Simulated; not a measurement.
# Point defect: S on a Zn site in ZnS

Computed with DFT PBE, scalar-relativistic, plane waves, PAW. Settings: 420 eV cutoff, 2×2×2 k-mesh, shifted by half a step, Gaussian smearing of 0.01 eV, collinear spin in charge +1 alone.

Host crystal, relaxed:

```
Zn S
1.0
     0.00000    2.72115    2.72115
     2.72115    0.00000    2.72115
     2.72115    2.72115    0.00000
Zn S
1 1
Cartesian
  0.0000 0.0000 0.0000
  1.3606 1.3606 1.3606
```

Supercell of 32 atoms, rows in host cell vectors: -1 3 -1; 3 -1 -1; -1 -1 -1. Atoms relax at the host's cell from a start displaced at random by 0.05 Å near the defect, so other minima may exist. The cell is small, so energies carry finite-size errors of tenths of an eV. The host's Kohn–Sham gap is 2.02 eV. Atoms are taken from and returned to the elements' standard states. Charged cells are corrected for image charges with the computed static dielectric tensor (mean 9.4) and aligned with the host's potential at far atoms (alignment terms reach 0.10 eV; the program doubts the alignment in some charges, where it is up to 0.10 eV). No band-filling term is added, and the Fermi level counts from the host's valence band top.

Defect: S on a Zn site set at (0.000, 0.000, 0.000) of the host cell. In charge 0 some atom moved by up to 0.8 Å, so the relaxed defect can differ in kind from the start. Before relaxation its nearest neighbours are 4 S at 2.36 Å.

| charge | E_f at the valence band top (eV) | over the neutral state (eV) | moment (μB) | largest move (Å) | atoms near the site |
| --- | --- | --- | --- | --- | --- |
| +2 | 4.00 | 0.05 | 0.00 | 0.16 | 1 S at 2.16 Å, 1 S at 2.17 Å, 2 S at 2.60 Å |
| +1 | 3.73 | -0.21 | 1.00 | 0.45 | 2 S at 2.20 Å, 1 S at 2.64 Å, 1 S at 2.90 Å |
| 0 | 3.94 | 0.00 | 0.00 | 0.77 | 2 S at 2.35 Å, 1 S at 2.36 Å |

Among the charges computed the stable one is +1 at the valence band top, changing to 0 at 0.21 eV. In charge +2 the extra carrier would gain by moving to a band edge of the host, so it isn't bound in the gap.

Time and hardware: 6 of the runs behind this (inputs of 2 to 32 atoms) took 10 s to 7.1 min of wall time each (median 40 s), on 1 to 10 threads of various AMD EPYC, Arm Neoverse and Intel Xeon processors (where recorded). Of these: PBE single point, 16 s on 4 threads; PBE relaxation (3 runs), 55 s to 7.1 min each on 4 threads. Launch command of the longest: `dft run input.yaml --threads 4 --pin off --max-ram 10240MiB --backend cpu --events-out ev --progress --plain --runs-dir out`. Each time covers all that its run computed. Some machines were shared, so the times are rough. The program was a development build.
